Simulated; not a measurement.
Crystal: ZnNi.

```xyz
2
Lattice="2.7542 0.0000 0.0000 0.0000 2.7542 0.0000 0.0000 0.0000 3.2140" Properties=species:S:1:pos:R:3 pbc="T T T"
Zn    1.3771    1.3771    1.6070
Ni    0.0000    0.0000    0.0000
```

- Program: an electronic-structure code
- Task: relaxation of cell and atoms
- Functional: r2SCAN
- Potentials or basis: built-in PAW
- Cutoff: 500 eV (not typed: the program's choice for these potentials)
- k mesh: 7 × 7 × 6
- Occupations: fermi-dirac, width 0.05 eV
- Spin: collinear spin, ferromagnetic start
- Starting moments: [0.0, 1.0] μB

At the start: volume 12.19 Å³/atom.

Where does the relaxation end?

It ends after 8 steps and the volume is 11.56 Å³/atom (-5.2 %); space group P4/mmm (No. 123, to 0.05 Å); moment 0.00 μB per cell.

Step by step:
| step | energy change (eV) | largest force (eV/Å) | volume (Å³) |
| --- | --- | --- | --- |
| 1 | 0.0000 | 0.0000 | 24.38 |
| 2 | -0.0291 | 0.0000 | 23.61 |
| 3 | -0.0353 | 0.0000 | 23.05 |
| 4 | -0.0354 | 0.0000 | 23.12 |
| 5 | -0.0354 | 0.0000 | 23.12 |
| 6 | -0.0347 | 0.0000 | 23.12 |
| 7 | -0.0347 | 0.0000 | 23.12 |
| 8 | -0.0347 | 0.0000 | 23.12 |

Final structure:
```xyz
2
Lattice="2.6846 0.0000 0.0000 0.0000 2.6846 0.0000 0.0000 0.0000 3.2075" Properties=species:S:1:pos:R:3 pbc="T T T"
Zn    1.3423    1.3423    1.6037
Ni    0.0000    0.0000    0.0000
```

Caveat: the magnetic or orbital state may not be the lowest; the plane-wave basis is chosen anew once the cell has moved, so the energies of steps on either side of that aren't comparable; the PAW data sets come from PBE, with cores solved anew for the run's functional, which leaves a small shift of forces and pressure; the starting moments weren't kept.

Time and hardware: the r2SCAN cell relaxation behind this (2 atoms in its input) took 30 s of wall time on 2 threads of Arm Neoverse V2, with a peak memory of 0.4 GiB. The command was `dft run input.yaml --threads 2 --pin off --max-ram 5632MiB --backend cpu --events-out ev --progress --plain --runs-dir out`. The host was shared, and the program was a development build.
